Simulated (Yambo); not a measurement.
# MoP (P-6m2) in Yambo: a series of runs, part 2 of 2

Yambo 5.3.0. The steps go on from the part before.

### Step 4. Optical spectrum, LDA

optics6.in reads:

```
optics
chi
Chimod= "IP"
% BndsRnXd
 1 | 35 |
%
% LongDrXd
 1 | 1 | 0 |
%
% QpntsRXd
 1 | 1 |
%
% EnRngeXd
 0 | 15 | eV
%
% DmRngeXd
 0.1 | 0.1 | eV
%
ETStpsXd= 200
```

scf.in reads:

```
&CONTROL
  calculation = 'scf'
  prefix = 'pwscf'
  outdir = './tmp'
  pseudo_dir = './pseudo'
/
&SYSTEM
  ibrav = 0
  nat = 2
  ntyp = 2
  ecutwfc = 80
  nbnd = 16
  occupations = 'smearing'
  smearing = 'fd'
  degauss = 0.00367493
  force_symmorphic = .true.
/
&ELECTRONS
  conv_thr = 4d-10
  electron_maxstep = 120
  mixing_beta = 0.5
/
ATOMIC_SPECIES
Mo    95.9500 Mo.upf
P     30.9738 P.upf
CELL_PARAMETERS bohr
   6.0905872997    0.0000000000    0.0000000000
  -3.0452936498    5.2746033255    0.0000000000
   0.0000000000    0.0000000000    6.0301160637
ATOMIC_POSITIONS bohr
Mo     0.0000000000    0.0000000000    0.0000000000
P     -0.0000000003    3.5164022172    3.0150580318
K_POINTS automatic
12 12 8 0 0 0
```

nscf.in reads:

```
&CONTROL
  calculation = 'nscf'
  prefix = 'pwscf'
  outdir = './tmp'
  pseudo_dir = './pseudo'
/
&SYSTEM
  ibrav = 0
  nat = 2
  ntyp = 2
  ecutwfc = 80
  nbnd = 130
  occupations = 'smearing'
  smearing = 'fd'
  degauss = 0.00367493
  force_symmorphic = .true.
/
&ELECTRONS
  conv_thr = 1d-08
  diago_full_acc = .true.
  diago_thr_init = 1d-06
/
ATOMIC_SPECIES
Mo    95.9500 Mo.upf
P     30.9738 P.upf
CELL_PARAMETERS bohr
   6.0905872997    0.0000000000    0.0000000000
  -3.0452936498    5.2746033255    0.0000000000
   0.0000000000    0.0000000000    6.0301160637
ATOMIC_POSITIONS bohr
Mo     0.0000000000    0.0000000000    0.0000000000
P     -0.0000000003    3.5164022172    3.0150580318
K_POINTS automatic
3 3 4 0 0 0
```

Potentials or basis: PseudoDojo 0.4.1 SR LDA standard.

Run with:

```console
> OMP_NUM_THREADS=1 pw.x -in scf.in > scf.out
> OMP_NUM_THREADS=1 pw.x -in nscf.in > nscf.out
> cd tmp/pwscf.save; p2y; mv SAVE ../..; cd ../..
> OMP_NUM_THREADS=1 yambo
> OMP_NUM_THREADS=1 yambo -F optics6.in -J optics6 -C optics6_out
```

Yambo's report:

```text
[... sections 02.01 to 02.04 as in the set-up run ...]

  [02.05] Energies & Occupations
  ==============================

  [X] === General ===
  [X] Electronic Temperature                        :  0.258606E-1   300.100    [eV K]
  [X] Bosonic    Temperature                        :  0.258606E-1   300.100    [eV K]
  [X] Finite Temperature mode                       : yes
  [X] El. density                                   :  0.66187E+24 [cm-3]
  [X] Fermi Level                                   :  17.15789 [eV]

  [X] === Gaps and Widths ===
  [X] Conduction Band Min                           :  17.15789 [eV]
  [X] Valence Band Max                              :  17.15789 [eV]
  [X] Filled Bands                                  :   9
  [X] Metallic Bands                                :  10  11
  [X] Empty Bands                                   :   12  130

  [X] === Metallic Characters ===
  [X] N of el / N of met el                         :  19.00000   1.20039
  [X] Average metallic occ.                         :  0.150049

  [WARNING] [X] Metallic system

 [03] Transferred momenta grid and indexing
 ==========================================

 IBZ Q-points                                      :   9
 BZ  Q-points                                      :   36

 K/Q-points units:
 rlu = crystal or reduced units; cc = cartesian coordinates; iku = interal k-units

 Q [1]          [rlu]:  0.000000  0.000000  0.000000
 Q [2]          [rlu]:  0.000000  0.000000  0.250000
 Q [3]          [rlu]:  0.000000  0.000000 -0.500000
 Q [4]          [rlu]:  0.33733E-16  0.33333       0.0000
 Q [5]          [rlu]:  0.33733E-16  0.33333      0.25000
 Q [6]          [rlu]:  0.33733E-16  0.33333     -0.50000
 Q [7]          [rlu]:  0.333333  0.333333  0.000000
 Q [8]          [rlu]:  0.333333  0.333333  0.250000
 Q [9]          [rlu]:  0.333333  0.333333 -0.500000

 [WARNING] [Xd] User bands 1-35 break level degeneracy

 [04] Dipoles
 ============

  [04.01] Setup: observables and procedures
  =========================================

  [WF-Oscillators/G space/Transverse up loader] Normalization (few states)  min/max  :  0.11397E-16   1.0000

  [WR./optics6//ndb.dipoles]------------------------------------------------------
   Brillouin Zone Q/K grids (IBZ/BZ)                :    9   36    9   36
   RL vectors                                       :  3055 [WF]
   Fragmentation                                    : yes
   Electronic Temperature                           :  300.1000 [K]
   Bosonic    Temperature                           :  300.1000 [K]
   DIP band range                                   :    1   35
   DIP band range limits                            :  11  10
   DIP e/h energy range                             : -1.000000 -1.000000 [eV]
   RL vectors in the sum                            :  3055
   [r,Vnl] included                                 : yes
   Bands ordered                                    : yes
   Direct v evaluation                              : no
   Approach used                                    : G-space v
   Dipoles computed                                 : R V P [G-space]
   Wavefunctions                                    : Slater exchange(X)+Perdew & Wang(C)

  [WARNING] [r,Vnl^pseudo] included in position and velocity dipoles.

  [WARNING] In case H contains other non local terms, these are neglected

 [05] Optics
 ===========

 [X-CG] R(p) Tot o/o(of R):   1885   9094    100

 [WARNING] The system is a metal but Drude term not included.
```

o-optics6.eps_q1_ip:

```text
# Absorption @ Q(1):  0.707106781     0.707106781      0.00000000    [q->0 direction]
#
# [ X ] Hartree size                              :  1
# [GEN] GF Energies                               : Slater exchange(X)+Perdew & Wang(C)
# [GEN] Green`s Function                          : Retarded
#
# [GEN] Gauge                                     : Length
# [GEN] [r,Vnl] included                          : yes
#
#    E[1] [eV]          Im(eps)            Re(eps)
#
        0.000000           0.37627E-14        100.1830
        0.075377           1.955587           100.8649
        0.150754           4.133097           102.9773
        0.226131           6.823023           106.7362
        0.301508           10.49553           112.5573
        0.376884           16.04204           121.1555
[... 192 lines left out ...]
        14.92462           2.114056          -1.961980
        15.00000           2.075373          -2.167016
#
```

Hardware: 1 thread of Intel Xeon 6975P-C (Granite Rapids), shared host.

What came out:

```yaml
Band_gap_on_the_k_mesh_mean-field_level: none (metal or under the smearing width)
```

Dielectric function (along the field direction of the input):
```
energy (eV)  real part  imaginary part
       0.30     112.56           10.50
       0.98     -23.98          161.89
       1.51     -20.08           13.30
       1.96      10.86            6.23
       2.49      -1.59           26.22
       3.02      -6.55            8.26
       3.47       6.16            7.49
       3.99      18.81           12.47
       4.45      11.35           23.01
       4.97      -1.58           14.34
       5.50       5.60           22.25
       5.95      -2.27           23.26
       6.48       0.74           11.07
       7.01      -9.32           12.87
       7.46      -6.13           11.27
       7.99      -2.40            3.58
       8.44       1.87            6.26
       8.97      -5.30            6.97
       9.50      -5.75            3.66
       9.95      -9.77            8.71
      10.48      -6.43            3.84
      11.01      -1.90            2.32
      11.46      -1.34            5.54
      11.98      -4.80            2.43
      12.44      -3.47            2.35
      12.96      -3.55            1.47
      13.49      -1.50            1.04
      13.94      -3.04            3.24
      14.47      -2.28            0.56
      15.00      -2.17            2.08
```

Caveat: the k mesh is coarse (spacing up to 0.75 Å⁻¹), so the values aren't converged; the intraband (Drude) term of the metal is left out; the ground state has no gap, which makes the many-body step unreliable; spectra need much finer meshes, so this one isn't converged; independent-particle spectra lack excitons.

### Step 5. Optical spectrum, LDA

optics7.in reads:

```
optics
chi
Chimod= "HARTREE"
% BndsRnXd
 1 | 35 |
%
NGsBlkXd= 4 Ry
% LongDrXd
 1 | 1 | 0 |
%
% QpntsRXd
 1 | 1 |
%
% EnRngeXd
 0 | 20 | eV
%
% DmRngeXd
 0.2 | 0.2 | eV
%
ETStpsXd= 150
```

scf.in is that of step 4.

nscf.in is that of step 4.

Potentials or basis: PseudoDojo 0.4.1 SR LDA standard.

Run with:

```console
> OMP_NUM_THREADS=1 pw.x -in scf.in > scf.out
> OMP_NUM_THREADS=1 pw.x -in nscf.in > nscf.out
> cd tmp/pwscf.save; p2y; mv SAVE ../..; cd ../..
> OMP_NUM_THREADS=1 yambo
> OMP_NUM_THREADS=1 yambo -F optics7.in -J optics7 -C optics7_out
```

Yambo's report:

```text
[... sections 02.01 to 02.04 as in the set-up run ...]

  [02.05] Energies & Occupations
  ==============================

  [X] === General ===
  [X] Electronic Temperature                        :  0.258606E-1   300.100    [eV K]
  [X] Bosonic    Temperature                        :  0.258606E-1   300.100    [eV K]
  [X] Finite Temperature mode                       : yes
  [X] El. density                                   :  0.66187E+24 [cm-3]
  [X] Fermi Level                                   :  17.15789 [eV]

  [X] === Gaps and Widths ===
  [X] Conduction Band Min                           :  17.15789 [eV]
  [X] Valence Band Max                              :  17.15789 [eV]
  [X] Filled Bands                                  :   9
  [X] Metallic Bands                                :  10  11
  [X] Empty Bands                                   :   12  130

  [X] === Metallic Characters ===
  [X] N of el / N of met el                         :  19.00000   1.20039
  [X] Average metallic occ.                         :  0.150049

  [WARNING] [X] Metallic system

 [03] Transferred momenta grid and indexing
 ==========================================

 IBZ Q-points                                      :   9
 BZ  Q-points                                      :   36

 K/Q-points units:
 rlu = crystal or reduced units; cc = cartesian coordinates; iku = interal k-units

 Q [1]          [rlu]:  0.000000  0.000000  0.000000
 Q [2]          [rlu]:  0.000000  0.000000  0.250000
 Q [3]          [rlu]:  0.000000  0.000000 -0.500000
 Q [4]          [rlu]:  0.33733E-16  0.33333       0.0000
 Q [5]          [rlu]:  0.33733E-16  0.33333      0.25000
 Q [6]          [rlu]:  0.33733E-16  0.33333     -0.50000
 Q [7]          [rlu]:  0.333333  0.333333  0.000000
 Q [8]          [rlu]:  0.333333  0.333333  0.250000
 Q [9]          [rlu]:  0.333333  0.333333 -0.500000

 [WARNING] [Xd] User bands 1-35 break level degeneracy

 [04] Dipoles
 ============

  [04.01] Setup: observables and procedures
  =========================================

  [WF-Oscillators/G space/Transverse up loader] Normalization (few states)  min/max  :  0.11397E-16   1.0000

  [WR./optics7//ndb.dipoles]------------------------------------------------------
   Brillouin Zone Q/K grids (IBZ/BZ)                :    9   36    9   36
   RL vectors                                       :  3055 [WF]
   Fragmentation                                    : yes
   Electronic Temperature                           :  300.1000 [K]
   Bosonic    Temperature                           :  300.1000 [K]
   DIP band range                                   :    1   35
   DIP band range limits                            :  11  10
   DIP e/h energy range                             : -1.000000 -1.000000 [eV]
   RL vectors in the sum                            :  3055
   [r,Vnl] included                                 : yes
   Bands ordered                                    : yes
   Direct v evaluation                              : no
   Approach used                                    : G-space v
   Dipoles computed                                 : R V P [G-space]
   Wavefunctions                                    : Slater exchange(X)+Perdew & Wang(C)

  [WARNING] [r,Vnl^pseudo] included in position and velocity dipoles.

  [WARNING] In case H contains other non local terms, these are neglected

 [05] Optics
 ===========

 [X-CG] R(p) Tot o/o(of R):   1885   9094    100

 [WARNING] The system is a metal but Drude term not included.
```

Hardware: 1 thread of Intel Xeon 6975P-C (Granite Rapids), shared host.

Results:

| Quantity | Value |
| --- | --- |
| Band gap on the k mesh, mean-field level | none (metal or under the smearing width) |

Dielectric function (along the field direction of the input):
| energy (eV) | real part | imaginary part |
| --- | --- | --- |
| 0.27 | 100.49 | 14.29 |
| 0.94 | 8.37 | 111.85 |
| 1.61 | -7.84 | 15.49 |
| 2.28 | 18.13 | 24.14 |
| 2.95 | -6.35 | 17.96 |
| 3.62 | 6.69 | 9.04 |
| 4.30 | 11.06 | 19.99 |
| 4.97 | -2.89 | 14.33 |
| 5.64 | -0.24 | 18.78 |
| 6.31 | -3.85 | 9.17 |
| 6.98 | -4.73 | 11.92 |
| 7.65 | -5.13 | 6.76 |
| 8.32 | -0.53 | 7.07 |
| 8.99 | -3.95 | 8.11 |
| 9.66 | -3.35 | 5.28 |
| 10.47 | -5.39 | 4.27 |
| 11.14 | -2.13 | 2.73 |
| 11.81 | -4.44 | 4.20 |
| 12.48 | -3.21 | 2.50 |
| 13.15 | -2.80 | 1.40 |
| 13.83 | -1.93 | 2.45 |
| 14.50 | -2.16 | 0.89 |
| 15.17 | -2.04 | 1.21 |
| 15.84 | -1.40 | 0.61 |
| 16.51 | -1.19 | 1.10 |
| 17.18 | -1.11 | 0.64 |
| 17.85 | -0.73 | 0.66 |
| 18.52 | -0.74 | 1.01 |
| 19.19 | -0.70 | 0.37 |
| 20.00 | 0.00 | 0.74 |

Caveat: the k mesh is coarse (spacing up to 0.75 Å⁻¹), so the values aren't converged; the intraband (Drude) term of the metal is left out; the ground state has no gap, which makes the many-body step unreliable; spectra need much finer meshes, so this one isn't converged; these spectra lack excitons.

### Step 6. Overview

| task | random integration of the Coulomb term | direction of the field or of q to 0 | broadening | states corrected | frequency dependence of W | gap on the mesh (eV) |
| --- | --- | --- | --- | --- | --- | --- |
| G0W0 quasiparticle levels | yes | x + y + z | 0.1 eV | Γ and the k points of the band edges | plasmon pole | none |
| Hartree-Fock levels | yes | - | - | all k points | - | none |
| optical spectrum | - | x + y | 0.1 eV | - | - | none |
| optical spectrum | - | x + y | 0.2 eV | - | - | none |

Alike in all rows: level LDA; potentials or basis PseudoDojo 0.4.1 SR LDA standard; no spin polarisation; cell as given; k mesh 3 × 3 × 4; cutoff (eV) 1088; smearing fermi-dirac 0.05 eV; the mesh is coarse, so values aren't converged.

Caveats: all runs use coarse meshes; the ground state has no gap, which makes the many-body step unreliable; the intraband (Drude) term of the metal is left out (some runs); spectra need much finer meshes, so this one isn't converged (some runs); the plasmon-pole model is rough for a metal (some runs); this version prints the column dSc/dw multiplied by 27.2 (some runs); the terminator is approximate in this version, by hundredths of an eV (some runs); independent-particle spectra lack excitons (some runs).

Absolute energies hang on the potentials; compare differences alone.
